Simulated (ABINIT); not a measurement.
# HfS2 (P-3m1) in ABINIT: a series of runs

One crystal, HfS2, is run at these levels: LDA, PBE, PBEsol; tasks: single point.

All numbers are computed with ABINIT 10.8.3 (patched build); they aren't measurements. Logs are shortened: lines on timing, memory, paths and dates and some standing lists are left out, and cuts for length are marked. The log counts tension as positive stress, the text compression.

**Measured values to compare with.**

“Stress-Tuned Optical Transitions in Layered 1T-MX2 (M= Hf, Zr, Sn; X= S, Se) Crystals”, 2022, arxiv:2210.12074 quotes, for a bulk crystal of HfS2: band gap 1.96 eV (indirect).

“Stress-Tuned Optical Transitions in Layered 1T-MX2 (M=Hf, Zr, Sn; X=S, Se) Crystals”, 2022, pmc:9565717 quotes, for a bulk crystal of HfS2: band gap 1.96 eV (indirect).

The results are compared with them further down.

### 1 The structure

The structure is trigonal, space group P-3m1 (No. 164). The conventional cell has a = 3.640 Å, b = 3.640 Å, c = 6.056 Å, α = 90.00°, β = 90.00°, γ = 120.00°. Hf (site symmetry -3m) has 6 S at 2.54 Å as nearest neighbours. Around S (site symmetry 3m) lie 3 Hf at 2.54 Å.

The cell is a database's computed one.

### 2 Single point, LDA

run.abi

```
pp_dirpath "./"
pseudos "Hf.upf, S.upf"

acell 3*1.0 Angstrom
rprim
     3.6396641800     0.0000000000     0.0000000000
    -1.8198320900     3.1520416411     0.0000000000
     0.0000000000     0.0000000000     6.0555624700
ntypat 2
znucl 72 16
natom 3
typat 1 2 2
xred
     0.0000000000     0.0000000000     0.0000000000
     0.3333333333     0.6666666667     0.2360479500
     0.6666666667     0.3333333333     0.7639520500

ecut 25.0

kptopt 1
ngkpt 6 6 4
nshiftk 1
shiftk 0.0 0.0 0.0

ixc 7

nband 16
occopt 3
tsmear 0.05 eV

nstep 100
tolvrs 1.0e-10

iomode 3
prtwf 0
prtden 0
prteig 0
prtebands 0
enunit 2
prtvol 2
```

Potentials or basis: PseudoDojo NC SR LDA v0.4.1 standard.

Started as:

```sh
abinit run.abi > log 2>&1
```

run.abo:

```text
.Version 10.8.3 of ABINIT
 Symmetries : space group P-3 m 1 (#164); Bravais hP (primitive hexag.)
================================================================================
 Values of the parameters that define the memory need of the present run
     intxc =       0    ionmov =       0      iscf =       7    lmnmax =       8
     lnmax =       8     mgfft =      54  mpssoang =       4    mqgrid =    3001
     natom =       3  nloc_mem =       1    nspden =       1   nspinor =       1
    nsppol =       1      nsym =      12    n1xccc =    2501    ntypat =       2
    occopt =       3   xclevel =       1
       mpw =        2820          nfft =       55296          nkpt =          24
================================================================================
================================================================================

--------------------------------------------------------------------------------
------------- Echo of variables that govern the present computation ------------
--------------------------------------------------------------------------------
 -outvars: echo values of preprocessed input variables --------
            acell      1.8897261259E+00  1.8897261259E+00  1.8897261259E+00 Bohr
              amu      1.78490000E+02  3.20660000E+01
             ecut      2.50000000E+01 Hartree
           enunit           2
              ixc           7
         kptrlatt        6    0    0      0    6    0      0    0    4
          kptrlen      4.12678109E+01
            natom           3
            nband          16
            ngfft          32      32      54
             nkpt          24
            nstep         100
             nsym          12
           ntypat           2
           occopt           3
           prtden           0
        prtebands           0
           prteig           0
           prtvol           2
            prtwf           0
            rprim      3.6396641800E+00  0.0000000000E+00  0.0000000000E+00
                      -1.8198320900E+00  3.1520416411E+00  0.0000000000E+00
                       0.0000000000E+00  0.0000000000E+00  6.0555624700E+00
          spgroup         164
           tolvrs      1.00000000E-10
           tsmear      1.83746611E-03 Hartree
            typat      1  2  2
           xangst      0.0000000000E+00  0.0000000000E+00  0.0000000000E+00
                      -4.5901713174E-16  2.1013610941E+00  1.4294031071E+00
                       1.8198320900E+00  1.0506805470E+00  4.6261593629E+00
            xcart      0.0000000000E+00  0.0000000000E+00  0.0000000000E+00
                      -8.6741666610E-16  3.9709969594E+00  2.7011803960E+00
                       3.4389842452E+00  1.9854984797E+00  8.7421742106E+00
             xred      0.0000000000E+00  0.0000000000E+00  0.0000000000E+00
                       3.3333333333E-01  6.6666666667E-01  2.3604795000E-01
                       6.6666666667E-01  3.3333333333E-01  7.6395205000E-01
            znucl       72.00000   16.00000

================================================================================

 chkinp: Checking input parameters for consistency.

================================================================================
== DATASET  1 ==================================================================

--- !DatasetInfo
iteration_state: {dtset: 1, }
dimensions: {natom: 3, nkpt: 24, mband: 16, nsppol: 1, nspinor: 1, nspden: 1, mpw: 2820, }
cutoff_energies: {ecut:  25.0, pawecutdg:  -1.0, }
electrons: {nelect:   2.40000000E+01, charge:   0.00000000E+00, occopt:   3.00000000E+00, tsmear:   1.83746611E-03, }
meta: {optdriver: 0, ionmov: 0, optcell: 0, iscf: 7, paral_kgb: 0, }
...

 Exchange-correlation functional for the present dataset will be:
  LDA: Perdew-Wang 92 LSD fit to Ceperley-Alder data - ixc=7
  J.P.Perdew and Y.Wang, PRB 45, 13244 (1992)

 Real(R)+Recip(G) space primitive vectors, cartesian coordinates (Bohr,Bohr^-1):
 R(1)=  6.8779685  0.0000000  0.0000000  G(1)=  0.1453918  0.0839420  0.0000000
 R(2)= -3.4389842  5.9564954  0.0000000  G(2)=  0.0000000  0.1678840  0.0000000
 R(3)=  0.0000000  0.0000000 11.4433546  G(3)=  0.0000000  0.0000000  0.0873870
 Unit cell volume ucvol=  4.6881808E+02 bohr^3
 Angles (23,13,12)=  9.00000000E+01  9.00000000E+01  1.20000000E+02 degrees

 getcut: wavevector=  0.0000  0.0000  0.0000  ngfft=  32  32  54
         ecut(hartree)=     25.000   => boxcut(ratio)=   2.06707

--- Pseudopotential description ------------------------------------------------
- pspini: atom type   1  psp file is ./Hf.upf
12 -1012 3 -1 1618                            pspcod,pspxc,lmax,lloc,mmax
[... 152 lines left out ...]
       0.333333333333      0.666666666667      0.236047950000
       0.666666666667      0.333333333333      0.763952050000
 rms dE/dt=  3.2618E-02; max dE/dt=  6.9194E-02; dE/dt below (all hartree)
[... 55 lines left out ...]
   2.00000    2.00000    2.00000    2.00000    2.00000    2.00000    2.00000    2.00000
   2.00000    2.00000    2.00000    2.00000    0.00000    0.00000    0.00000    0.00000
 Fermi (or HOMO) energy (eV) =   4.73110   Average Vxc (eV)= -10.00953
 Eigenvalues (   eV  ) for nkpt=  24  k points:
 kpt#   1, nband= 16, wtk=  0.00694, kpt=  0.0000  0.0000  0.0000 (reduced coord)
 -57.78449  -26.44030  -26.33475  -26.33475   -8.76835   -7.08250   -0.40997    1.42696
   1.42696    4.14105    4.17702    4.17702    6.08493    6.08493    6.74917    9.40775
 kpt#   2, nband= 16, wtk=  0.04167, kpt=  0.1667  0.0000  0.0000 (reduced coord)
 -57.78292  -26.43102  -26.38344  -26.34571   -8.45450   -7.13223   -0.03292    1.10892
   1.58770    2.57415    3.55265    4.16000    5.99965    6.85554    7.21023    9.18012
 kpt#   3, nband= 16, wtk=  0.04167, kpt=  0.3333  0.0000  0.0000 (reduced coord)
 -57.77979  -26.47979  -26.41201  -26.36761   -7.77033   -7.19635    0.12214    1.12562
   1.19133    1.76966    3.02008    3.25357    5.56997    7.71344    7.98237   10.02927
 kpt#   4, nband= 16, wtk=  0.02083, kpt=  0.5000  0.0000  0.0000 (reduced coord)
 -57.77821  -26.52681  -26.40250  -26.37842   -7.50987   -7.07094   -0.64509    1.34515
   1.74191    1.77258    2.42688    2.96963    5.40185    8.10786    8.10959   10.37226
 kpt#   5, nband= 16, wtk=  0.04167, kpt=  0.1667  0.1667  0.0000 (reduced coord)
 -57.78057  -26.44638  -26.41721  -26.37133   -7.93672   -7.20122    0.56183    0.91185
   1.17836    1.85516    2.57833    3.71457    6.33477    6.92898    8.06121    9.07356
 kpt#   6, nband= 16, wtk=  0.08333, kpt=  0.3333  0.1667  0.0000 (reduced coord)
 -57.77822  -26.50197  -26.40545  -26.40122   -7.41590   -7.17611   -0.15837    0.93347
[... 40 lines left out ...]
 kpt#  20, nband= 16, wtk=  0.04167, kpt=  0.3333  0.0000  0.5000 (reduced coord)
 -57.77979  -26.47977  -26.41210  -26.36756   -7.68633   -7.28789   -0.02060    0.67008
   1.70682    2.00950    3.11271    3.32859    5.44260    7.77273    8.01023    9.79317
 kpt#  21, nband= 16, wtk=  0.02083, kpt=  0.5000  0.0000  0.5000 (reduced coord)
 -57.77821  -26.52675  -26.40261  -26.37850   -7.56843   -6.99048   -0.73631    0.86099
   1.63265    1.89633    3.15132    3.30731    5.24933    8.09911    8.14843    9.85159
 kpt#  22, nband= 16, wtk=  0.04167, kpt=  0.1667  0.1667  0.5000 (reduced coord)
 -57.78057  -26.44637  -26.41738  -26.37134   -7.79396   -7.37102    0.45746    0.66354
   1.63188    2.16840    2.51828    3.48532    6.52699    6.60126    8.21533    9.29670
 kpt#  23, nband= 16, wtk=  0.08333, kpt=  0.3333  0.1667  0.5000 (reduced coord)
 -57.77821  -26.50194  -26.40546  -26.40122   -7.43735   -7.14734   -0.23157    0.63170
   1.61533    2.04982    2.31875    3.06775    6.12065    7.49612    8.10836    9.60078
 kpt#  24, nband= 16, wtk=  0.01389, kpt=  0.3333  0.3333  0.5000 (reduced coord)
 -57.77742  -26.46758  -26.46758  -26.39828   -7.19561   -7.19561    0.44759    0.56562
   0.56562    2.14907    2.43610    2.43610    6.83436    7.51584    7.51584   10.32864
 Total charge density [el/Bohr^3]
)     Maximum=    6.5912E-01  at reduced coord.    0.9375    0.8750    0.9630
)Next maximum=    6.5912E-01  at reduced coord.    0.9375    0.0625    0.9630
)     Minimum=    1.2661E-03  at reduced coord.    0.0000    0.0000    0.5000
)Next minimum=    1.2873E-03  at reduced coord.    0.0313    0.0000    0.5000
   Integrated=    2.4000E+01

--- !EnergyTerms
iteration_state     : {dtset: 1, }
comment             : Components of total free energy in Hartree
kinetic             :  2.20910842476677E+01
hartree             :  1.85383039824865E+01
xc                  : -2.04599764108700E+01
Ewald energy        : -4.65583702050105E+01
psp_core            :  2.00835290966714E+00
local_psp           : -5.99905614879542E+01
non_local_psp       :  5.63332971605927E+00
internal            : -7.87378372479541E+01
'-kT*entropy'       : -8.39711718061434E-08
total_energy        : -7.87378373319252E+01
total_energy_eV     : -2.14256570381224E+03
band_energy         : -1.03979395196707E+01
...

 Cartesian components of stress tensor (hartree/bohr^3)
  sigma(1 1)=  1.78331929E-04  sigma(3 2)=  0.00000000E+00
  sigma(2 2)=  1.78331929E-04  sigma(3 1)=  0.00000000E+00
  sigma(3 3)=  1.22294143E-04  sigma(2 1)=  0.00000000E+00

-Cartesian components of stress tensor (GPa)         [Pressure= -4.6971E+00 GPa]
- sigma(1 1)=  5.24670650E+00  sigma(3 2)=  0.00000000E+00
- sigma(2 2)=  5.24670650E+00  sigma(3 1)=  0.00000000E+00
- sigma(3 3)=  3.59801791E+00  sigma(2 1)=  0.00000000E+00

== END DATASET(S) ==============================================================
================================================================================

 -outvars: echo values of variables after computation  --------
            acell      1.8897261259E+00  1.8897261259E+00  1.8897261259E+00 Bohr
           etotal     -7.8737837332E+01
            fcart     -2.6099229997E-29 -1.5068397464E-29 -0.0000000000E+00
                       5.2198459994E-29  2.1095756450E-28 -6.0466741822E-03
                      -2.6099229997E-29 -1.9588916704E-28  6.0466741822E-03
            rprim      3.6396641800E+00  0.0000000000E+00  0.0000000000E+00
                      -1.8198320900E+00  3.1520416411E+00  0.0000000000E+00
                       0.0000000000E+00  0.0000000000E+00  6.0555624700E+00
           strten      1.7833192917E-04  1.7833192924E-04  1.2229414305E-04
                       0.0000000000E+00  0.0000000000E+00  0.0000000000E+00
           xangst      0.0000000000E+00  0.0000000000E+00  0.0000000000E+00
                      -4.5901713174E-16  2.1013610941E+00  1.4294031071E+00
                       1.8198320900E+00  1.0506805470E+00  4.6261593629E+00
             xred      0.0000000000E+00  0.0000000000E+00  0.0000000000E+00
                       3.3333333333E-01  6.6666666667E-01  2.3604795000E-01
                       6.6666666667E-01  3.3333333333E-01  7.6395205000E-01
 Calculation completed.
```

Run time: 41 s. Hardware: 1 thread of Arm Neoverse V1, shared host; peak memory 0.07 GiB.

What came out:

```yaml
Free_energy: -2142.5657 eV
Largest_force: 0.311 eV/Å
Band_gap_on_the_k_mesh: 1.07 eV, indirect (least direct gap 1.84 eV)
Valence_electrons_inside_the_program's_atomic_spheres: Hf 8.34; S 3.94
```

Forces on the atoms (eV/Å):
```
Hf   0.000  0.000  0.000
S    0.000  0.000 -0.311
S    0.000  0.000  0.311
```

Caveat: the cutoff is too short for stress, so the log's stress isn't used; spin-orbit coupling is left out, which moves the levels of the heavy elements.

### 3 Single point, PBE

run.abi

```
# Pseudopotentials
pp_dirpath "./"
pseudos "Hf.upf, S.upf"

# Structure
acell 3.63966418 3.63966418 6.05556247 Angstrom
rprim
     1.0000000000     0.0000000000     0.0000000000
    -0.5000000000     0.8660254038     0.0000000000
     0.0000000000     0.0000000000     1.0000000000
ntypat 2
znucl 72 16
natom 3
typat 1 2 2
xred
     0.0000000000     0.0000000000     0.0000000000
     0.3333333333     0.6666666667     0.2360479500
     0.6666666667     0.3333333333     0.7639520500

# Plane-wave basis
ecut 25.0

# k points
kptopt 1
ngkpt 6 6 4
nshiftk 1
shiftk 0.0 0.0 0.0

# Exchange and correlation
ixc 11

# Bands and occupations
nband 16
occopt 3
tsmear 0.05 eV

# SCF cycle
nstep 100
tolvrs 1.0e-10

# Output
iomode 3
prtwf 0
prteig 0
prtebands 0
prtden 1
prtvha 1
prtvclmb 1
prtpot 1
prtelf 1
```

Potentials or basis: PseudoDojo NC SR PBE v0.4.1 standard.

Started as:

```sh
abinit run.abi > log 2>&1
```

It took 40 s on 1 thread of Arm Neoverse V1, shared host; peak memory 0.08 GiB.

Results (log left out):

| Item | Value |
| --- | --- |
| Free energy | -2140.4388 eV |
| Largest force | 0.189 eV/Å |
| Band gap on the k mesh | 1.24 eV, indirect (least direct gap 2.00 eV) |
| Valence electrons inside the program's atomic spheres | Hf 8.33; S 3.96 |

Forces on the atoms (eV/Å):
```
Hf   0.000  0.000  0.000
S    0.000  0.000  0.189
S    0.000  0.000 -0.189
```

Levels at points of the mesh, in eV from the valence-band top:
| k point | band 10 | band 11 | band 12 | band 13 | band 14 | band 15 |
| --- | --- | --- | --- | --- | --- | --- |
| (0.00, 0.00, 0.00) | -0.02 | 0.00 | 0.00 | 2.08 | 2.08 | 2.76 |
| (0.50, 0.00, 0.00) | -2.34 | -1.70 | -1.19 | 1.38 | 4.12 | 4.13 |
| (0.00, 0.00, 0.50) | -1.55 | -0.09 | -0.09 | 2.05 | 2.05 | 3.01 |
| (0.50, 0.00, 0.50) | -2.23 | -1.02 | -0.86 | 1.24 | 4.11 | 4.17 |

Caveat: the cutoff is too short for stress, so the log's stress isn't used; spin-orbit coupling is left out, which moves the levels of the heavy elements; this functional lacks dispersion, which binds the layers, so the pressure and a relaxed spacing across them are unreliable.

### 4 Single point, LDA

run.abi

```
# Pseudopotentials
pp_dirpath "./"
pseudos "Hf_sc.hgh, S.hgh"

# Structure
acell 3*1.0
rprim
     6.8779684858     0.0000000000     0.0000000000
    -3.4389842429     5.9564954351     0.0000000000
     0.0000000000     0.0000000000    11.4433545989
ntypat 2
znucl 72 16
natom 3
typat 1 2 2
xred
     0.0000000000     0.0000000000     0.0000000000
     0.3333333333     0.6666666667     0.2360479500
     0.6666666667     0.3333333333     0.7639520500

# Plane-wave basis
ecut 20.0

# k points
kptopt 1
ngkpt 6 6 4
nshiftk 1
shiftk 0.0 0.0 0.0

# Exchange and correlation
ixc 7

# Bands and occupations
nband 16
occopt 3
tsmear 0.05 eV

# SCF cycle
nstep 100
tolvrs 1.0e-10

# Output
iomode 3
prtwf 0
prtden 0
prteig 0
prtebands 0
enunit 2
prtvol 2
```

Potentials or basis: HGH LDA semicore.

Started as:

```sh
abinit run.abi > log 2>&1
```

Run time: 19 s. Hardware: 1 thread of Arm Neoverse V2, shared host; peak memory 0.07 GiB.

Results (log left out):

| Quantity | Value |
| --- | --- |
| Free energy | -1924.4603 eV |
| Largest force | 0.199 eV/Å |
| Band gap on the k mesh | 1.17 eV, indirect (least direct gap 1.93 eV) |
| Valence electrons inside the program's atomic spheres | Hf 8.36; S 3.93 |

Forces in eV/Å, atoms in the order of the input:
```
Hf   0.000  0.000  0.000
S    0.000  0.000 -0.199
S    0.000  0.000  0.199
```

Levels at points of the mesh, in eV from the valence-band top:
```
           k point  band 8  band 9  band 10  band 11  band 12  band 13  band 14  band 15  band 16
(0.00, 0.00, 0.00)   -2.69   -2.69    -0.03     0.00     0.00     2.05     2.05     2.70     5.20
(0.50, 0.00, 0.00)   -2.86   -2.38    -2.36    -1.75    -1.22     1.32     4.11     4.15     6.48
(0.00, 0.00, 0.50)   -2.66   -2.66    -1.65    -0.09    -0.09     2.03     2.03     2.95     6.03
(0.50, 0.00, 0.50)   -3.34   -2.49    -2.23    -1.04    -0.87     1.17     4.13     4.16     5.64
```

Caveat: the cutoff is too short for stress, so the log's stress isn't used; spin-orbit coupling is left out, which moves the levels of the heavy elements; HGH potentials are hard and often keep d shells in the core, so these values are rough. A k mesh can miss the band edges.

### 5 Single point, PBEsol

run.abi

```
pp_dirpath "./"
pseudos "Hf.upf, S.upf"

acell 3*1.0
rprim
     6.8779684858     0.0000000000     0.0000000000
    -3.4389842429     5.9564954351     0.0000000000
     0.0000000000     0.0000000000    11.4433545989
ntypat 2
znucl 72 16
natom 3
typat 1 2 2
xred
     0.0000000000     0.0000000000     0.0000000000
     0.3333333333     0.6666666667     0.2360479500
     0.6666666667     0.3333333333     0.7639520500

ecut 25.0

kptopt 1
ngkpt 6 6 4
nshiftk 1
shiftk 0.0 0.0 0.0

ixc -116133

nband 16
occopt 3
tsmear 0.05 eV

nstep 100
tolvrs 1.0e-10

iomode 3
prtwf 0
prteig 0
prtebands 0
enunit 1
prtvol 2
prtden 1
prtvha 1
prtvclmb 1
prtpot 1
prtelf 1
```

Potentials or basis: PseudoDojo NC SR PBEsol v0.4.1 standard.

Started as:

```sh
abinit run.abi > log 2>&1
```

Run time: 43 s. Hardware: 1 thread of Arm Neoverse V1, shared host; peak memory 0.08 GiB.

Results (log left out):

| Quantity | Value |
| --- | --- |
| Free energy | -2138.5496 eV |
| Pressure | -1.7 GPa |
| Largest force | 0.050 eV/Å |
| Band gap on the k mesh | 1.14 eV, indirect (least direct gap 1.92 eV) |
| Valence electrons inside the program's atomic spheres | Hf 8.33; S 3.94 |

Forces in eV/Å, atoms in the order of the input:
```
Hf   0.000  0.000  0.000
S    0.000  0.000 -0.050
S    0.000  0.000  0.050
```

Stress tensor (GPa, compression positive):
```
-2.23  0.00  0.00
 0.00 -2.23  0.00
 0.00  0.00 -0.77
```

Levels at points of the mesh, in eV from the valence-band top:
| k point | band 10 | band 11 | band 12 | band 13 | band 14 | band 15 |
| --- | --- | --- | --- | --- | --- | --- |
| (0.00, 0.00, 0.00) | -0.03 | 0.00 | 0.00 | 2.00 | 2.00 | 2.67 |
| (0.50, 0.00, 0.00) | -2.39 | -1.74 | -1.21 | 1.29 | 4.04 | 4.05 |
| (0.00, 0.00, 0.50) | -1.61 | -0.09 | -0.09 | 1.96 | 1.96 | 2.92 |
| (0.50, 0.00, 0.50) | -2.26 | -1.03 | -0.88 | 1.14 | 4.03 | 4.08 |

Caveat: spin-orbit coupling is left out, which moves the levels of the heavy elements; this functional lacks dispersion, which binds the layers, so the pressure and a relaxed spacing across them are unreliable.

### 6 The runs side by side

| level | potentials or basis | gap on the mesh (eV) | largest force (eV/Å) |
| --- | --- | --- | --- |
| LDA | PseudoDojo NC SR LDA v0.4.1 standard | 1.07 | 0.31 |
| PBE | PseudoDojo NC SR PBE v0.4.1 standard | 1.24 | 0.19 |
| PBEsol | PseudoDojo NC SR PBEsol v0.4.1 standard | 1.14 | 0.05 |

Alike in all rows: task single point; no spin polarisation; cell as given; k mesh 6 × 6 × 4; cutoff (eV) 680; smearing fermi-dirac 0.05 eV.

Caveats: spin-orbit coupling is left out, which moves the levels of the heavy elements; this functional lacks dispersion, which binds the layers, so the pressure and a relaxed spacing across them are unreliable (some runs).

Absolute energies hang on the potentials; compare differences alone.

### 7 Comparison with measurements

Step 2. A measured gap of HfS2 is 1.96 eV (indirect; quoted in “Stress-Tuned Optical Transitions in Layered 1T-MX2 (M= Hf, Zr, Sn; X= S, Se) Crystals”, 2022, arxiv:2210.12074); the calculated 1.07 eV misses it by -0.89 eV. Spin-orbit coupling on Hf is left out. The value is that of LDA on a finite k mesh, which can miss the band edges, without temperature or zero-point motion. Semilocal functionals fall short of measured gaps as a rule. The cell is a database's relaxed one, not the measured one, which moves gaps too.

Step 3. Against the measured gap of HfS2, 1.96 eV (indirect; quoted in “Stress-Tuned Optical Transitions in Layered 1T-MX2 (M=Hf, Zr, Sn; X=S, Se) Crystals”, 2022, pmc:9565717), the calculated 1.24 eV is off by -0.72 eV. Spin-orbit coupling on Hf is left out. The value is that of PBE on a finite k mesh, which can miss the band edges, without temperature or zero-point motion. Semilocal functionals fall short of measured gaps as a rule. The cell is a database's relaxed one, not the measured one, which moves gaps too.

Step 5. A measured gap of HfS2 is 1.96 eV (indirect; quoted in “Stress-Tuned Optical Transitions in Layered 1T-MX2 (M= Hf, Zr, Sn; X= S, Se) Crystals”, 2022, arxiv:2210.12074); the calculated 1.14 eV misses it by -0.82 eV. Spin-orbit coupling on Hf is left out. The value is that of PBEsol on a finite k mesh, which can miss the band edges, without temperature or zero-point motion. Semilocal functionals fall short of measured gaps as a rule. The cell is a database's relaxed one, not the measured one, which moves gaps too.
